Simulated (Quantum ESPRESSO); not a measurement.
# HfPbO3: equation of state with LDA

Crystal: HfPbO3.

```xyz
5
Lattice="4.1555 0.0000 0.0000 0.0000 4.1555 0.0000 0.0000 0.0000 4.1555" Properties=species:S:1:pos:R:3 pbc="T T T"
Pb    0.0000    0.0000    0.0000
Hf    2.0777    2.0777    2.0777
O     2.0777    2.0777    0.0000
O     2.0777    0.0000    2.0777
O     0.0000    2.0777    2.0777
```

The cell comes from a database or a generator and needn't be the stable form of this composition.

```
Program                     : Quantum ESPRESSO 7.5
Task                        : equation of state
Functional                  : LDA
Potentials or basis         : GBRV 1.5 LDA
Cutoff                      : 612 eV
Density cutoff              : 4898 eV
k mesh                      : 7 × 7 × 7
Occupations                 : fermi-dirac, width 0.05 eV
Spin                        : no spin polarisation
Form of the LDA correlation : PZ81
Mixing beta                 : 0.5
Most SCF iterations         : 120
SCF threshold               : 1e-09 Ry
```

The equilibrium volume is 13.58 Å³/atom. The bulk modulus is 193 GPa. The pressure derivative of the bulk modulus is 4.5.

Energy against volume, from the lowest point:
```
volume (Å³/atom)  energy (meV/atom)
          13.490               0.00
          13.777               1.22
          14.064               9.17
          14.351              23.17
          14.638              42.55
          14.925              66.67
          15.212              95.10
```

All runs of the series together: 3.3 min on 2 threads of Intel(R) Xeon(R) Platinum 8259CL CPU @ 2.50GHz (Skylake/Cascade Lake), with other jobs on the host.

The run has no spin-orbit coupling, so splittings on Hf, Pb are missing.
